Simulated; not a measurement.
Settings compared: ZnCl$_{2}$

Run with:

```bash
dft run input.yaml --threads 1 --pin off --max-ram 2560MiB --backend cpu --events-out ev --progress --plain --runs-dir out
```

The input file (plane waves):

```yaml
crystal:
  lattice:
    - [3.729005, 0.0, 0.0]
    - [0.0, 3.729005, 0.0]
    - [0.0, 0.0, 10.753644]
  atoms:
    - { symbol: Zn, position: [0.0, 0.0, 0.0] }
    - { symbol: Zn, position: [0.5, 0.5, 0.5] }
    - { symbol: Cl, position: [0.0, 0.5, 0.125] }
    - { symbol: Cl, position: [0.0, 0.5, 0.625] }
    - { symbol: Cl, position: [0.5, 0.0, 0.375] }
    - { symbol: Cl, position: [0.5, 0.0, 0.875] }
  symmetry: { tolerance: 0.0003 }
kpoints:
  mp_grid: { grid: [5, 5, 2], shift: [0, 0, 0] }
magnetization:
  spin_polarized: false
scf:
  occupations: { method: fermi_dirac }
hamiltonian:
  pseudopotentials: { kind: paw }
  xc: pbe
basis:
  ecutwfc: 420
output:
  forces: true
  stress: true
  eigenvalues: true
```

Origin of the cell: a database entry, scaled a little.

The smearing width isn't typed, so it takes its default of 0.1 eV.

Output of this run (shortened):

```
Pseudopotentials: kind: paw
Pseudopotential: Zn, paw, valence charge 12, recommended cutoff 420 eV (normal), Zn.paw
Pseudopotential: Cl, paw, valence charge 7, recommended cutoff 420 eV (normal), Cl.paw
Functional definition: PBE
  exchange = pbe_x(kappa = kappa, mu = beta*pi^2/3)
  correlation = pbe_c(beta = beta)
Crystal: 6 atoms, lattice volume = 149.535 Å³
Basis set: ecut = 420 eV, 2915 PW (Γ), exchange–correlation on 50×50×144 points (8 copies of the dense FFT grid, shifted against one another)
Bands: 32, of which v1, the nominal top of the filled ones, is band 26 counted from 1 (25 counted from 0)
Symmetry: 16 space group operations
Space group: P42/nmc (ITA 137), of the structure as read, at distance tolerance 1.6e-3 Å
k-points: 12 of 50
[… 4 lines left out …]
Initial density: superposition of atomic densities (neutral atoms: chi_scale 0, normalization atom), corrected by the library's trained network
Functional: x = pbe(κ = 0.804, μ = 0.219515), c = pbe(β = 0.066725)
SCF iter   1: F=—  HF=-10962.907490 eV  Δρ=5.91e-4  dr2=1.09e-3
SCF iter   2: F=—  HF=-10962.908307 eV  Δρ=3.07e-4  dr2=9.79e-5
SCF iter   3: F=—  HF=-10962.908366 eV  Δρ=1.24e-4  dr2=2.07e-5
SCF iter   4: F=—  HF=-10962.908389 eV  Δρ=2.24e-5  dr2=1.05e-6
SCF iter   5: F=—  HF=-10962.908390 eV  Δρ=1.10e-5  dr2=1.80e-7
SCF iter   6: F=-10962.908390 eV  HF=-10962.908390 eV  Δρ=8.60e-6  dr2=7.21e-8
SCF 1 converged in 6 iterations: F = -10962.908390 eV  dr2 = 7.21e-8
SCF converged after 6 iterations
Free energy (F): -10962.908390 eV
Harris-Foulkes:  -10962.908390 eV  (|F-HF|=7.69e-8)
Internal energy: -10962.908390 eV  (E = F + TS)
E sigma→0 (E₀):  -10962.908390 eV
Fermi energy:    3.614802 eV
--- Per-component energies (eV) ---
  E_band       = -161.004581
  E_kinetic    = 904.071737
  E_local      = -5571.640034  (includes V_loc(G=0)·N_el)
  E_nonlocal   = 1349.421162
  E_hartree    = 2268.726851
  E_xc         = -699.615113
  E_vxc        = -587.761305  (∫ρ·V_xc dr)
  E_paw        = -6299.595683  (= ΣΔE_a)
  E_vpaw       = -792.533293  (= ΣTr[D̂ρ^β])
  E_aug_tail   = -0.000376  (compensation charges beyond the density's cutoff)
  E_ewald      = -2914.276933
  E_smearing   = -0.000000  (= −TS)
  Σ components = -10962.908390   (vs F -10962.908390, Δ=0.00e0)
--- Forces (eV/Å), atoms counted from 1 ---
  atom   1  Zn     0.000000     0.000000     0.000000
  atom   2  Zn     0.000000     0.000000    -0.000000
  atom   3  Cl     0.000000     0.000000    -0.023626
  atom   4  Cl    -0.000000     0.000000    -0.023626
  atom   5  Cl     0.000000     0.000000     0.023626
  atom   6  Cl     0.000000     0.000000     0.023626
  max |Σ_I F_I| component: 4.16e-17 eV/Å
--- Stress (GPa, compression-positive) ---
        0.705146       0.000000       0.000000
        0.000000       0.705146       0.000000
        0.000000       0.000000       1.100283
  P = ⅓ Tr σ = 0.8369 GPa (8.369 kbar)
```

The same input was run again with these changes:

1. `scf.n_extra_bands` default → 8; `scf.algorithm` default → density_mixing; `kpoints.mp_grid.shift` [0, 0, 0] → [0.5, 0.5, 0.5]
2. `scf.mixing.algorithm` default → msr1; `scf.mixing.beta` default → 0.9; `scf.mixing.ndim` default → 4; `hamiltonian.pseudopotentials` { kind: paw } → { kind: paw, source: jth }
3. `scf.initial_density.chi_scale` default → 0.0; `kpoints.mp_grid.grid` [5, 5, 2] → [6, 6, 2]
4. `hamiltonian.hubbard` default → { sites: [{ species: Zn, l: f, u_eff: 4.0 }] }; `scf.max_iter` default → 80

| run | end | SCF iterations | P (GPa) | max force component (eV/Å) | moment (μB) | ΔE(σ→0) (meV/atom) |
| --- | --- | --- | --- | --- | --- | --- |
| base | converged | 6 | 0.84 | 0.024 | – | 0 |
| 1 | converged | 7 | 0.82 | 0.024 | – | -0.77 |
| 2 | converged | 10 | 0.85 | 0.023 | – | – |
| 3 | converged | 9 | 0.83 | 0.024 | – | -0.30 |
| 4 | input refused | 0 | – | – | – | – |

Energies are compared only where functional, datasets, charge and starting cell are the same.

Run 2: the cutoff lies below the datasets' advice.

Time of the base run: 3.7 s on 1 thread of Arm Neoverse V1, on a shared host, peak memory 0.36 GiB, from the program's own first density.
